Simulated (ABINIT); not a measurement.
# CdTe (F-43m) in ABINIT: settings compared

One crystal, CdTe, is run at these levels: PBE, PBEsol, RPBE, BLYP, revPBE; tasks: equation of state.

Everything below comes from runs of ABINIT 10.8.3 (patched build). Logs are shortened: lines on timing, memory, paths and dates and some standing lists are left out, and cuts for length are marked. The log counts tension as positive stress, the text compression.

**What was measured.**

“Multiscale insight into the Cd1-xZnxTe vibrational-mechanical properties -- High-pressure experiments and ab initio calculations”, 2023, arxiv:2306.14539 quotes, for a powder of CdTe: bulk modulus 42 ± 2 GPa.

How close the calculation comes is told below.

**1. The structure**

It takes space group F-43m (No. 216, cubic). Conventional cell: a = 6.410 Å, b = 6.410 Å, c = 6.410 Å, α = 90.00°, β = 90.00°, γ = 90.00°. Te (site symmetry -43m) has 4 Cd at 2.78 Å as nearest neighbours. Cd (site symmetry -43m) has 4 Te at 2.78 Å as nearest neighbours.

**2. Equation of state, PBE**

Contents of run.abi:

```
# Datasets: one volume each
ndtset 7
getwfk -1
scalecart1 3*0.9795861087
scalecart2 3*0.9864848297
scalecart3 3*0.9932883884
scalecart4 3*1.0000000000
scalecart5 3*1.0066227096
scalecart6 3*1.0131594038
scalecart7 3*1.0196128224

# Pseudopotentials
pp_dirpath "./"
pseudos "Te.GGA_PBE-JTH.xml, Cd.GGA_PBE-JTH.xml"

# Structure
acell 3*1.0 Angstrom
rprim
     0.0000000000     3.2050000000     3.2050000000
     3.2050000000     0.0000000000     3.2050000000
     3.2050000000     3.2050000000     0.0000000000
ntypat 2
znucl 52 48
natom 2
typat 1 2
xred
     0.7500000000     0.7500000000     0.7500000000
     0.0000000000     0.0000000000     0.0000000000

# Plane-wave basis
ecut 26.0
pawecutdg 48.0
pawxcdev 0

# k points
kptopt 1
ngkpt 7 7 7
nshiftk 1
shiftk 0.0 0.0 0.0

# Exchange and correlation
ixc 11

# Bands and occupations
nband 13
occopt 3
tsmear 0.00183747

# SCF cycle
nstep 100
tolvrs 1.0e-9

# Output
iomode 3
prtwf 1
prtden 0
prteig 0
prtebands 0
```

Potentials or basis: JTH PAW PBE v2.0.

Launch:

```console
$ abinit run.abi > log 2>&1
```

run.abo:

```text
.Version 10.8.3 of ABINIT
 DATASET    1 : space group F-4 3 m (#216); Bravais cF (face-center cubic)
================================================================================
 Values of the parameters that define the memory need for DATASET  1.
     intxc =       0    ionmov =       0      iscf =      17    lmnmax =      18
     lnmax =       6     mgfft =      40  mpssoang =       3    mqgrid =    3001
     natom =       2  nloc_mem =       2    nspden =       1   nspinor =       1
    nsppol =       1      nsym =      24    n1xccc =       1    ntypat =       2
    occopt =       3   xclevel =       2
       mpw =        2677          nfft =       64000          nkpt =          20
 PAW method is used; the additional fine FFT grid is defined by:
   mgfftf=        54    nfftf =    157464
================================================================================
================================================================================
[... 71 lines left out ...]
 DATASET    7 : space group F-4 3 m (#216); Bravais cF (face-center cubic)
================================================================================
 Values of the parameters that define the memory need for DATASET  7.
     intxc =       0    ionmov =       0      iscf =      17    lmnmax =      18
     lnmax =       6     mgfft =      45  mpssoang =       3    mqgrid =    3001
     natom =       2  nloc_mem =       2    nspden =       1   nspinor =       1
    nsppol =       1      nsym =      24    n1xccc =       1    ntypat =       2
    occopt =       3   xclevel =       2
       mpw =        3002          nfft =       91125          nkpt =          20
 PAW method is used; the additional fine FFT grid is defined by:
   mgfftf=        60    nfftf =    216000
================================================================================
================================================================================

--------------------------------------------------------------------------------
------------- Echo of variables that govern the present computation ------------
--------------------------------------------------------------------------------
 -outvars: echo values of preprocessed input variables --------
            acell      1.8897261259E+00  1.8897261259E+00  1.8897261259E+00 Bohr
              amu      1.27600000E+02  1.12411000E+02
             ecut      2.60000000E+01 Hartree
           getwfk          -1
              ixc          11
           jdtset        1    2    3    4    5    6    7
         kptrlatt        7    0    0      0    7    0      0    0    7
          kptrlen1     5.87330504E+01
          kptrlen2     5.91466770E+01
          kptrlen3     5.95545980E+01
          kptrlen4     5.99570062E+01
          kptrlen5     6.03540840E+01
          kptrlen6     6.07460046E+01
          kptrlen7     6.11329323E+01
            natom           2
            nband          13
           ndtset           7
            ngfft1         40      40      40
            ngfft2         40      40      40
            ngfft3         40      40      40
            ngfft4         40      40      40
            ngfft5         40      40      40
            ngfft6         40      40      40
            ngfft7         45      45      45
          ngfftdg1         54      54      54
          ngfftdg2         54      54      54
          ngfftdg3         54      54      54
          ngfftdg4         54      54      54
          ngfftdg5         54      54      54
          ngfftdg6         60      60      60
          ngfftdg7         60      60      60
             nkpt          20
            nstep         100
             nsym          24
           ntypat           2
           occopt           3
        pawecutdg      4.80000000E+01 Hartree
         pawxcdev           0
           prtden           0
        prtebands           0
           prteig           0
            rprim1     0.0000000000E+00  3.1395734784E+00  3.1395734784E+00
                       3.1395734784E+00  0.0000000000E+00  3.1395734784E+00
                       3.1395734784E+00  3.1395734784E+00  0.0000000000E+00
            rprim2     0.0000000000E+00  3.1616838792E+00  3.1616838792E+00
                       3.1616838792E+00  0.0000000000E+00  3.1616838792E+00
[... 34 lines left out ...]
                       0.0000000000E+00  0.0000000000E+00  0.0000000000E+00
            xcart1     8.8994010395E+00  8.8994010395E+00  8.8994010395E+00
                       0.0000000000E+00  0.0000000000E+00  0.0000000000E+00
            xcart2     8.9620749425E+00  8.9620749425E+00  8.9620749425E+00
                       0.0000000000E+00  0.0000000000E+00  0.0000000000E+00
            xcart3     9.0238843096E+00  9.0238843096E+00  9.0238843096E+00
                       0.0000000000E+00  0.0000000000E+00  0.0000000000E+00
            xcart4     9.0848583503E+00  9.0848583503E+00  9.0848583503E+00
                       0.0000000000E+00  0.0000000000E+00  0.0000000000E+00
            xcart5     9.1450247289E+00  9.1450247289E+00  9.1450247289E+00
                       0.0000000000E+00  0.0000000000E+00  0.0000000000E+00
            xcart6     9.2044096698E+00  9.2044096698E+00  9.2044096698E+00
                       0.0000000000E+00  0.0000000000E+00  0.0000000000E+00
            xcart7     9.2630380637E+00  9.2630380637E+00  9.2630380637E+00
                       0.0000000000E+00  0.0000000000E+00  0.0000000000E+00
             xred      7.5000000000E-01  7.5000000000E-01  7.5000000000E-01
                       0.0000000000E+00  0.0000000000E+00  0.0000000000E+00
            znucl       52.00000   48.00000

================================================================================

 chkinp: Checking input parameters for consistency, jdtset=   1.

 chkinp: Checking input parameters for consistency, jdtset=   2.
[... 40 lines left out ...]
 getcut: wavevector=  0.0000  0.0000  0.0000  ngfft=  54  54  54
         ecut(hartree)=     48.000   => boxcut(ratio)=   2.06430

--- Pseudopotential description ------------------------------------------------
- pspini: atom type   1  psp file is ./Te.GGA_PBE-JTH.xml
 Pseudopotential format is: paw10
 basis_size (lnmax)=  4 (lmn_size=  8), orbitals=   0   0   1   1
 Spheres core radius: rc_sph= 2.31107438
 Shapefunction is SIN type: shapef(r)=[sin(pi*r/rshp)/(pi*r/rshp)]**2
 Radius for shape functions =  2.10488624
 Compensation charge density is not taken into account in XC energy/potential

- pspini: atom type   2  psp file is ./Cd.GGA_PBE-JTH.xml
 Pseudopotential format is: paw10
 basis_size (lnmax)=  6 (lmn_size= 18), orbitals=   0   0   1   1   2   2
 Spheres core radius: rc_sph= 2.50233826
 Shapefunction is BESSEL type: shapef(r,l)=aa(1,l)*jl(q(1,l)*r)+aa(2,l)*jl(q(2,l)*r)
 Radius for shape functions =  2.31074885
 Compensation charge density is not taken into account in XC energy/potential

   2.44797133E+03                                ecore*ucvol(ha*bohr**3)
--------------------------------------------------------------------------------

================================================================================

--- !BeginCycle
iteration_state: {dtset: 1, }
solver: {iscf: 17, nstep: 100, nline: 4, wfoptalg: 10, }
tolerances: {tolvrs: 1.00E-09, }
...
[... 926 lines left out ...]
 getcut: wavevector=  0.0000  0.0000  0.0000  ngfft=  60  60  60
         ecut(hartree)=     48.000   => boxcut(ratio)=   2.21690

 getcut : COMMENT -
  Note that boxcut > 2.2 ; recall that boxcut=Gcut(box)/Gcut(sphere) = 2
  is sufficient for exact treatment of convolution.
  Such a large boxcut is a waste : you could raise ecut
  e.g. ecut=   58.975672 Hartrees makes boxcut=2

--------------------------------------------------------------------------------

-inwffil : will read wavefunctions from disk file runo_DS5_WFK.nc

================================================================================
[... 179 lines left out ...]
 getcut: wavevector=  0.0000  0.0000  0.0000  ngfft=  60  60  60
         ecut(hartree)=     48.000   => boxcut(ratio)=   2.20287

 getcut : COMMENT -
  Note that boxcut > 2.2 ; recall that boxcut=Gcut(box)/Gcut(sphere) = 2
  is sufficient for exact treatment of convolution.
  Such a large boxcut is a waste : you could raise ecut
  e.g. ecut=   58.231488 Hartrees makes boxcut=2

--------------------------------------------------------------------------------

-inwffil : will read wavefunctions from disk file runo_DS6_WFK.nc

================================================================================
[... 143 lines left out ...]
-Cartesian components of stress tensor (GPa)         [Pressure=  1.3729E+00 GPa]
- sigma(1 1)= -1.37293146E+00  sigma(3 2)=  0.00000000E+00
- sigma(2 2)= -1.37293146E+00  sigma(3 1)=  0.00000000E+00
- sigma(3 3)= -1.37293146E+00  sigma(2 1)=  0.00000000E+00

== END DATASET(S) ==============================================================
================================================================================

 -outvars: echo values of variables after computation  --------
            acell      1.8897261259E+00  1.8897261259E+00  1.8897261259E+00 Bohr
           etotal1    -5.5898638005E+01
           etotal2    -5.5900913892E+01
           etotal3    -5.5902776727E+01
           etotal4    -5.5904266845E+01
           etotal5    -5.5905421947E+01
           etotal6    -5.5906277736E+01
           etotal7    -5.5906861651E+01
            fcart1     1.1346178852E-29  1.1346178852E-29 -3.4038536556E-29
                      -1.1346178852E-29 -1.1346178852E-29  3.4038536556E-29
            fcart2    -0.0000000000E+00 -0.0000000000E+00 -0.0000000000E+00
                      -0.0000000000E+00 -0.0000000000E+00 -0.0000000000E+00
            fcart3    -1.7483843501E-31 -1.7483843501E-31  5.2451530504E-31
                       1.7483843501E-31  1.7483843501E-31 -5.2451530504E-31
            fcart4    -0.0000000000E+00 -0.0000000000E+00 -0.0000000000E+00
                      -0.0000000000E+00 -0.0000000000E+00 -0.0000000000E+00
            fcart5    -2.7603587432E-30 -2.7603587432E-30  8.2810762295E-30
                       2.7603587432E-30  2.7603587432E-30 -8.2810762295E-30
[... 38 lines left out ...]
                       0.0000000000E+00  0.0000000000E+00  0.0000000000E+00
           xangst1     4.7093602176E+00  4.7093602176E+00  4.7093602176E+00
                       0.0000000000E+00  0.0000000000E+00  0.0000000000E+00
           xangst2     4.7425258188E+00  4.7425258188E+00  4.7425258188E+00
                       0.0000000000E+00  0.0000000000E+00  0.0000000000E+00
           xangst3     4.7752339272E+00  4.7752339272E+00  4.7752339272E+00
                       0.0000000000E+00  0.0000000000E+00  0.0000000000E+00
           xangst4     4.8075000000E+00  4.8075000000E+00  4.8075000000E+00
                       0.0000000000E+00  0.0000000000E+00  0.0000000000E+00
           xangst5     4.8393386764E+00  4.8393386764E+00  4.8393386764E+00
                       0.0000000000E+00  0.0000000000E+00  0.0000000000E+00
           xangst6     4.8707638338E+00  4.8707638338E+00  4.8707638338E+00
                       0.0000000000E+00  0.0000000000E+00  0.0000000000E+00
           xangst7     4.9017886437E+00  4.9017886437E+00  4.9017886437E+00
                       0.0000000000E+00  0.0000000000E+00  0.0000000000E+00
             xred      7.5000000000E-01  7.5000000000E-01  7.5000000000E-01
                       0.0000000000E+00  0.0000000000E+00  0.0000000000E+00
 Calculation completed.
```

Wall time 3 min (1 thread of Arm Neoverse V2, shared host); peak memory 0.22 GiB.

What came out:

* Equilibrium volume: 36.27 Å³/atom (rough: see the caveat)
* Bulk modulus: 36 GPa (rough)

Energy against volume, from the lowest point:
```csv
volume (Å³/atom),energy (meV/atom)
30.947,111.89
31.605,80.92
32.263,55.58
32.922,35.30
33.580,19.59
34.239,7.94
34.897,0.00
```

Caveat: pressures at fixed basis lie under the slope of the energies; the minimum lies near or beyond the end of the volumes run. The run has no spin-orbit coupling, so splittings on Te are missing.

**3. Equation of state, PBEsol**

run.abi, as its differences from that of step 2:

```diff
@@ -41,3 +41,3 @@
 # Exchange and correlation
-ixc 11
+ixc -116133
```

Potentials or basis: JTH PAW PBE v2.0.

Launch:

```console
$ abinit run.abi > log 2>&1
```

It took 4.9 min on 1 thread of Arm Neoverse V2, shared host; peak memory 0.22 GiB.

It converged, with:

| Property | Result |
| --- | --- |
| Equilibrium volume | 34.26 Å³/atom |
| Bulk modulus | 42 GPa |
| Pressure derivative of the bulk modulus | 4.8 |

Energy against volume, from the lowest point:
| volume (Å³/atom) | energy (meV/atom) |
| --- | --- |
| 30.947 | 50.78 |
| 31.605 | 31.30 |
| 32.263 | 16.99 |
| 32.922 | 7.33 |
| 33.580 | 1.82 |
| 34.239 | 0.00 |
| 34.897 | 1.52 |

Caveat: pressures at fixed basis lie under the slope of the energies; the PAW data sets were made with another functional, which shifts forces and pressure a little.

**4. Equation of state, RPBE**

run.abi, as its differences from that of step 3:

```diff
@@ -41,3 +41,3 @@
 # Exchange and correlation
-ixc -116133
+ixc 15
```

Launch:

```console
$ abinit run.abi > log 2>&1
```

Run time: 2.8 min. Hardware: 1 thread of Arm Neoverse V2, shared host; peak memory 0.22 GiB.

It converged, with:

```
Equilibrium volume : 37.90 Å³/atom (rough: see the caveat)
Bulk modulus       : 31 GPa (rough)
```

Energy against volume, from the lowest point:
```tsv
volume (Å³/atom)	energy (meV/atom)
30.947	154.52
31.605	115.95
32.263	83.21
32.922	55.75
33.580	33.03
34.239	14.57
34.897	0.00
```

Caveat: pressures at fixed basis lie under the slope of the energies; the minimum lies near or beyond the end of the volumes run; the PAW data sets were made with another functional, which shifts forces and pressure a little.

**5. Equation of state, BLYP**

run.abi, as its differences from that of step 4:

```diff
@@ -41,3 +41,3 @@
 # Exchange and correlation
-ixc 15
+ixc -106131
```

Launch:

```console
$ abinit run.abi > log 2>&1
```

It took 3.1 min on 1 thread of Arm Neoverse V2, shared host; peak memory 0.22 GiB.

Results (log left out):

- Equilibrium volume: outside the volumes run

Energy against volume, from the lowest point:
| volume (Å³/atom) | energy (meV/atom) |
| --- | --- |
| 30.947 | 179.71 |
| 31.605 | 136.26 |
| 32.263 | 98.95 |
| 32.922 | 67.19 |
| 33.580 | 40.43 |
| 34.239 | 18.17 |
| 34.897 | 0.00 |

Caveat: the PAW data sets were made with another functional, which shifts forces and pressure a little. The run has no spin-orbit coupling, so splittings on Te are missing.

**6. Equation of state, revPBE**

run.abi, as its differences from that of step 5:

```diff
@@ -41,3 +41,3 @@
 # Exchange and correlation
-ixc -106131
+ixc 14
```

Potentials or basis: JTH PAW PBE v2.0.

Launch:

```console
$ abinit run.abi > log 2>&1
```

run.abo:

```text
.Version 10.8.3 of ABINIT
 DATASET    1 : space group F-4 3 m (#216); Bravais cF (face-center cubic)
================================================================================
 Values of the parameters that define the memory need for DATASET  1.
     intxc =       0    ionmov =       0      iscf =      17    lmnmax =      18
     lnmax =       6     mgfft =      40  mpssoang =       3    mqgrid =    3001
     natom =       2  nloc_mem =       2    nspden =       1   nspinor =       1
    nsppol =       1      nsym =      24    n1xccc =       1    ntypat =       2
    occopt =       3   xclevel =       2
       mpw =        2677          nfft =       64000          nkpt =          20
 PAW method is used; the additional fine FFT grid is defined by:
   mgfftf=        54    nfftf =    157464
================================================================================
================================================================================
[... 71 lines left out ...]
 DATASET    7 : space group F-4 3 m (#216); Bravais cF (face-center cubic)
================================================================================
 Values of the parameters that define the memory need for DATASET  7.
     intxc =       0    ionmov =       0      iscf =      17    lmnmax =      18
     lnmax =       6     mgfft =      45  mpssoang =       3    mqgrid =    3001
     natom =       2  nloc_mem =       2    nspden =       1   nspinor =       1
    nsppol =       1      nsym =      24    n1xccc =       1    ntypat =       2
    occopt =       3   xclevel =       2
       mpw =        3002          nfft =       91125          nkpt =          20
 PAW method is used; the additional fine FFT grid is defined by:
[... 1463 lines left out ...]
            acell      1.8897261259E+00  1.8897261259E+00  1.8897261259E+00 Bohr
           etotal1    -5.5824433739E+01
           etotal2    -5.5827115379E+01
           etotal3    -5.5829373229E+01
           etotal4    -5.5831247993E+01
           etotal5    -5.5832777791E+01
           etotal6    -5.5833998610E+01
           etotal7    -5.5834938189E+01
            fcart1    -1.4182723565E-30 -1.4182723565E-30  4.2548170695E-30
                       1.4182723565E-30  1.4182723565E-30 -4.2548170695E-30
            fcart2    -1.4083540435E-30 -1.4083540435E-30  4.2250621305E-30
                       1.4083540435E-30  1.4083540435E-30 -4.2250621305E-30
            fcart3    -0.0000000000E+00 -0.0000000000E+00 -0.0000000000E+00
                      -0.0000000000E+00 -0.0000000000E+00 -0.0000000000E+00
            fcart4     6.9465994938E-31 -4.6838277489E-48 -6.9465994938E-31
                      -6.9465994938E-31  4.6838277489E-48  6.9465994938E-31
            fcart5    -0.0000000000E+00 -0.0000000000E+00 -0.0000000000E+00
                      -0.0000000000E+00 -0.0000000000E+00 -0.0000000000E+00
[... 38 lines left out ...]
                       0.0000000000E+00  0.0000000000E+00  0.0000000000E+00
           xangst1     4.7093602176E+00  4.7093602176E+00  4.7093602176E+00
                       0.0000000000E+00  0.0000000000E+00  0.0000000000E+00
           xangst2     4.7425258188E+00  4.7425258188E+00  4.7425258188E+00
                       0.0000000000E+00  0.0000000000E+00  0.0000000000E+00
           xangst3     4.7752339272E+00  4.7752339272E+00  4.7752339272E+00
                       0.0000000000E+00  0.0000000000E+00  0.0000000000E+00
           xangst4     4.8075000000E+00  4.8075000000E+00  4.8075000000E+00
                       0.0000000000E+00  0.0000000000E+00  0.0000000000E+00
           xangst5     4.8393386764E+00  4.8393386764E+00  4.8393386764E+00
                       0.0000000000E+00  0.0000000000E+00  0.0000000000E+00
           xangst6     4.8707638338E+00  4.8707638338E+00  4.8707638338E+00
                       0.0000000000E+00  0.0000000000E+00  0.0000000000E+00
           xangst7     4.9017886437E+00  4.9017886437E+00  4.9017886437E+00
                       0.0000000000E+00  0.0000000000E+00  0.0000000000E+00
             xred      7.5000000000E-01  7.5000000000E-01  7.5000000000E-01
                       0.0000000000E+00  0.0000000000E+00  0.0000000000E+00
 Calculation completed.
```

Wall time 2.7 min (1 thread of Arm Neoverse V2, shared host); peak memory 0.21 GiB.

What came out:

```
Equilibrium volume : 37.45 Å³/atom (rough: see the caveat)
Bulk modulus       : 32 GPa (rough)
```

Energy against volume, from the lowest point:
| volume (Å³/atom) | energy (meV/atom) |
| --- | --- |
| 30.947 | 142.92 |
| 31.605 | 106.43 |
| 32.263 | 75.72 |
| 32.922 | 50.21 |
| 33.580 | 29.39 |
| 34.239 | 12.78 |
| 34.897 | 0.00 |

Caveat: pressures at fixed basis lie under the slope of the energies; the minimum lies near or beyond the end of the volumes run; the PAW data sets were made with another functional, which shifts forces and pressure a little. Spin-orbit coupling is left out, which matters for the levels of Te.

**7. Comparison with measurements**

Step 3. Against the measured bulk modulus of CdTe, 42 GPa (powder; quoted in “Multiscale insight into the Cd1-xZnxTe vibrational-mechanical properties -- High-pressure experiments and ab initio calculations”, 2023, arxiv:2306.14539), the calculated 42 GPa is off by -0.4 %. The fit is for a static lattice scaled at fixed shape and fixed fractional positions.
